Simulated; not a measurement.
Relaxing IrO₂

These are results of an electronic-structure code, DFT PBE, scalar-relativistic, plane waves, PAW, not measurements. Cutoff 420 eV, Γ-centred k mesh, Gaussian smearing, collinear spin, first started from parallel moments.

This is the end of a relaxation of cell and atoms.

```xyz
12
Lattice="4.9198 0.0000 0.0000 0.0000 4.9198 0.0000 0.0000 0.0000 4.9198" Properties=species:S:1:pos:R:3 pbc="T T T"
Ir    2.4599    2.4599    0.0000
Ir    2.4599    0.0000    2.4599
Ir    0.0000    2.4599    2.4599
Ir    0.0000    0.0000    0.0000
O     0.7444    4.1754    1.7155
O     4.1754    1.7155    0.7444
O     1.7155    0.7444    4.1754
O     3.2043    3.2043    3.2043
O     4.1754    0.7444    3.2043
O     0.7444    3.2043    4.1754
O     3.2043    4.1754    0.7444
O     1.7155    1.7155    1.7155
```

Formation energies are uncorrected and refer to the elements' standard structures at the same level (O₂ as a molecule).

(1) What space group does it have?

(2) How far does it lie from the elements in energy?

(3) Is it a metal?

(4) What net moment does it keep?

Answers

(1) Pa-3 (No. 205). Conventional cell: a = 4.920 Å. Ir has 6 O at 2.01 Å; around O lie 3 Ir at 2.01 Å.

(2) -0.69 eV/atom.

(3) Yes, bands cross the Fermi level on the 8×8×8 mesh.

(4) 0.00 μB per atom, with site moments up to 0.00 μB.

The final run used a 8×8×8 mesh on its 12-atom cell and 0.10 eV smearing. The k mesh leaves about 4 meV/atom of noise in metals. Spin–orbit coupling is left out.

This form isn't the usual stable structure of the compound.

Cost: 2 runs of about 3.4 core-minutes in all, on Intel Xeon 6975P-C (Granite Rapids) (shared hosts).